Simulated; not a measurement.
Input and command of a calculation (plane waves; scalar-relativistic PAW potentials unless the input names others):

```yaml
crystal:
  lattice:
    - [11.1, 0.0, 0.0]
    - [0.0, 9.3, 0.0]
    - [0.0, 0.0, 4.1360613279]
  atoms:
    - { symbol: Zr, position: [0.4151979941, 0.5, 0.0], spin: 1.5 }
    - { symbol: O, position: [0.3988131303, 0.5, 0.5], spin: 0.5 }
    - { symbol: O, position: [0.6011868697, 0.5, 0.0], spin: 0.5 }
    - { symbol: Zr, position: [0.5848020059, 0.5, 0.5], spin: 1.5 }
basis:
  ecutwfc: 420
  ecutrho_ratio: 1
kpoints:
  mp_grid: { grid: [1, 1, 16] }
hamiltonian:
  xc: pbesol
scf:
  occupations: { method: gaussian, width: 0.05 }
  max_iter: 75
output:
  forces: true
  eigenvalues: true
  stress: true
magnetization:
  spin_polarized: true
```

```bash
dft run input.yaml --threads 2 --pin off --max-ram 5120MiB --backend cpu --events-out ev --progress --plain --runs-dir out
```

Abridged log:
```
Basis set: ecut = 420 eV, 8295 PW (Γ), exchange–correlation on 120×96×40 points (8 copies of the dense FFT grid, shifted against one another)
Bands: 24, of which v1, the nominal top of the filled ones, is band 18 counted from 1 (17 counted from 0)
Symmetry: 8 space group operations
k-points: 9 of 16
SCF iter   1: F=—  HF=-9374.864534 eV  |F-HF|=—  |Δ(HF+E_count)|=         —  Δρ=3.20e-2 (↑1.60e-2 ↓3.20e-2) dr2=1.32e1  dr2_m=8.09e-1  M=0.917 μB ∫|m|=0.984 μB  β_m=0.30  ethr=3.10e-3  ⟨swp⟩=7.7  Hψ=2249  notcnv=0
Mixer restart at iter 1: flushing history
spin=Collinear: Resta preconditioning applied to the charge; magnetization (m = ρ↑ − ρ↓) channel mixes plain (no charge-response kernel on spin).
SCF iter   2: F=—  HF=-9378.795061 eV  |F-HF|=—  |Δ(HF+E_count)|=    3.93e0  Δρ=1.75e-2 (↑9.25e-3 ↓1.75e-2) dr2=3.98e0  dr2_m=3.96e-1  M=0.957 μB ∫|m|=1.009 μB  β_m=0.46  ethr=3.10e-3  ⟨swp⟩=3.7  Hψ=1065  notcnv=0  defer=23
SCF iter   3: F=—  HF=-9380.766194 eV  |F-HF|=—  |Δ(HF+E_count)|=    1.97e0  Δρ=6.60e-3 (↑6.60e-3 ↓4.78e-3) dr2=1.66e-1  dr2_m=6.22e-2  M=0.873 μB ∫|m|=0.924 μB  β_m=0.60  ethr=3.10e-3  ⟨swp⟩=4.3  Hψ=1120  notcnv=0  defer=22
SCF iter   4: F=—  HF=-9380.836776 eV  |F-HF|=—  |Δ(HF+E_count)|=   7.06e-2  Δρ=1.52e-3 (↑1.18e-3 ↓1.52e-3) dr2=3.13e-2  dr2_m=3.41e-3  M=0.870 μB ∫|m|=0.920 μB  β_m=0.64  ethr=4.61e-4  ⟨swp⟩=3.7  Hψ=988  notcnv=0  defer=17
SCF iter   5: F=—  HF=-9380.847271 eV  |F-HF|=—  |Δ(HF+E_count)|=   1.05e-2  Δρ=3.95e-4 (↑3.95e-4 ↓2.79e-4) dr2=1.11e-3  dr2_m=8.94e-5  M=0.868 μB ∫|m|=0.921 μB  β_m=0.73  ethr=8.68e-5  ⟨swp⟩=3.2  Hψ=744  notcnv=0  defer=17
SCF iter   6: F=—  HF=-9380.851693 eV  |F-HF|=—  |Δ(HF+E_count)|=   4.42e-3  Δρ=9.56e-5 (↑8.95e-5 ↓9.56e-5) dr2=7.32e-5  dr2_m=9.25e-6  M=0.868 μB ∫|m|=0.922 μB  β_m=0.86  ethr=3.10e-6  ⟨swp⟩=2.3  Hψ=915  notcnv=0  defer=17
SCF iter   7: F=—  HF=-9380.851043 eV  |F-HF|=—  |Δ(HF+E_count)|=   6.50e-4  Δρ=5.10e-5 (↑5.10e-5 ↓4.44e-5) dr2=1.62e-5  dr2_m=3.60e-6  M=0.868 μB ∫|m|=0.923 μB  β_m=0.83  ethr=2.03e-7  ⟨swp⟩=3.5  Hψ=1231  notcnv=0  defer=17
SCF iter   8: F=—  HF=-9380.851069 eV  |F-HF|=—  |Δ(HF+E_count)|=   2.62e-5  Δρ=2.28e-5 (↑1.82e-5 ↓2.28e-5) dr2=1.23e-6  dr2_m=8.40e-7  M=0.867 μB ∫|m|=0.923 μB  β_m=0.92  ethr=4.49e-8  ⟨swp⟩=2.0  Hψ=757  notcnv=0  defer=17
SCF iter   9: F=—  HF=-9380.850942 eV  |F-HF|=—  |Δ(HF+E_count)|=   1.27e-4  Δρ=4.51e-6 (↑3.60e-6 ↓4.51e-6) dr2=1.93e-7  dr2_m=1.66e-8  M=0.867 μB ∫|m|=0.922 μB  β_m=0.86  ethr=3.43e-9  ⟨swp⟩=3.0  Hψ=905  notcnv=0  defer=17
SCF iter  10: F=—  HF=-9380.850942 eV  |F-HF|=—  |Δ(HF+E_count)|=   4.35e-7  Δρ=1.33e-6 (↑1.27e-6 ↓1.33e-6) dr2=7.27e-9  dr2_m=3.01e-9  M=0.867 μB ∫|m|=0.922 μB  β_m=0.93  ethr=5.36e-10  ⟨swp⟩=2.1  Hψ=735  notcnv=0  defer=17
SCF iter  11: F=—  HF=-9380.850943 eV  |F-HF|=—  |Δ(HF+E_count)|=   2.32e-7  Δρ=5.21e-7 (↑5.21e-7 ↓4.40e-7) dr2=3.00e-9  dr2_m=1.89e-10  M=0.867 μB ∫|m|=0.922 μB  β_m=0.82  ethr=2.02e-11  ⟨swp⟩=2.7  Hψ=772  notcnv=0  defer=17
SCF iter  12: F=-9380.850943 eV  HF=-9380.850943 eV  |F-HF|=1.27e-11  |Δ(HF+E_count)|=  9.68e-10  Δρ=2.00e-7 (↑2.00e-7 ↓1.93e-7) dr2=3.38e-10  dr2_m=6.16e-11  M=0.867 μB ∫|m|=0.922 μB  ethr=8.32e-12  ⟨swp⟩=8.3  Hψ=2042  notcnv=0
SCF 1 converged in 12 iterations: F = -9380.850943 eV  dr2 = 3.38e-10
the search or the solves at the SCF's close seem to have found levels that the self-consistency loop had missed (the run counts 1). By its estimate they hold under 1e-12 electrons; where the run keeps them, the occupations were computed again with them
SCF converged after 12 iterations
Magnetization: 0.8669 μB (18.4335 up, 17.5665 down)
Absolute magnetization: 0.9234 μB (∫|ρ↑−ρ↓|, with the PAW one-centre terms)
Spin contamination: 0.0022 ħ² per cell (⟨S²⟩ above its minimum at these occupations)
Per-site moments (μB) at R_I (Å): [(0.12874912, 0.85159656), (-0.00268485, 0.85159656), (-0.00268485, 0.85159656), (0.12874912, 0.85159656)]
Free energy (F): -9380.850943 eV
Harris-Foulkes:  -9380.850943 eV  (|F-HF|=1.27e-11)
Internal energy: -9380.847849 eV  (E = F + TS)
E sigma→0 (E₀):  -9380.849396 eV
Entropy (-TS):   -0.003094 eV (-0.773 meV/atom)
Fermi energy:    -0.383457 eV
--- Forces (eV/Å), atoms counted from 1 ---
  atom   1  Zr     0.22555115     0.00000000     0.00000000
  atom   2  O      0.15116278     0.00000000     0.00000000
  atom   3  O     -0.15116278     0.00000000     0.00000000
  atom   4  Zr    -0.22555115     0.00000000     0.00000000
--- Stress (GPa, compression-positive) ---
        2.148356       0.000000       0.000000
        0.000000       2.369801       0.000000
        0.000000       0.000000       1.347595
  P = ⅓ Tr σ = 1.9553 GPa (19.553 kbar)
```

Question: What is wrong with this input?

Answer: The fault is a density cutoff too low for products of the waves, which reach up to 4 times the waves' cutoff (basis.ecutrho_ratio: not typed → 1, the first being the value of the sound run). Setting it back cures it. The log, from which this was withheld above, says: «Warning: basis.ecutrho_ratio = 1 (ecutrho = 420 eV) is below the records' recommended 1680 eV» «settings of this run that can trade accuracy for cost: basis.ecutrho_ratio < 4. Do not mix this run's numbers with those of runs without the same settings; the input reference describes each key» The run converged all the same, with an energy at zero smearing 587 meV/atom below the reference's, pressure 1.96 GPa (averaged over a cell that holds vacuum), largest force 0.226 eV/Å, no gap on the mesh, so convergence alone doesn't show that an input is right. A reference run on usual settings, whose relaxation ended at this geometry, converged, and the end of its own relaxation has pressure -0.04 GPa (averaged over a cell that holds vacuum), largest force 0.003 eV/Å, no gap on the mesh.

It took 13 s on 2 threads of Arm Neoverse V1, with other jobs on the host, peak memory 0.62 GiB.